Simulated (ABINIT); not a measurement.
Here is an ABINIT 10.8.3 (patched build) calculation.

run.abi

```
pp_dirpath "./"
pseudos "Mn.GGA_PBE-JTH.xml, I.GGA_PBE-JTH.xml"

acell 3*1.0 Angstrom
rprim
     4.1600013200     0.0000000000     0.0000000000
    -2.0800006600     3.6026668200     0.0000000000
     0.0000000000     0.0000000000     6.8199991000
ntypat 2
znucl 25 53
natom 3
typat 1 2 2
xcart
     0.0000000000     0.0000000000     0.0000000000
    -0.0000000004     4.5387024056     3.2219826173
     3.9306315868     2.2693512025     9.6659478519

ecut 26.0
pawecutdg 48.0
pawxcdev 0

kptopt 1
ngkpt 5 5 3
nshiftk 1
shiftk 0.0 0.0 0.0

ixc 11

nband 20
occopt 7
tsmear 0.00183747

nsppol 2
spinat
     0.0000000000     0.0000000000     5.0000000000
     0.0000000000     0.0000000000     0.0000000000
     0.0000000000     0.0000000000     0.0000000000

usepawu 1
lpawu 2 -1
upawu 4.0 0.0 eV
jpawu 0.0 0.0 eV

nstep 100
tolvrs 1.0e-9

iomode 3
prtwf 0
prtden 0
prteig 0
prtebands 0
enunit 2
```

Potentials or basis: JTH PAW PBE v2.0.

Run with:

```bash
$ abinit run.abi > log 2>&1
```

(1) Predict the site moments.

(2) Estimate the net moment.

(3) What does it give for the pressure?

Results:

(1) Mn +4.47; I +0.04 μB.

(2) 5.00 μB per cell.

(3) 0.9 GPa.

Caveat: this functional lacks dispersion, which binds the layers, so the pressure and a relaxed spacing across them are unreliable.

Timing: the PBE+U single point behind this (3 atoms in its input) took 4.7 min of wall time on one thread of Intel Xeon at 2.5 GHz (Skylake/Cascade Lake). The host was shared, so the time is rough.
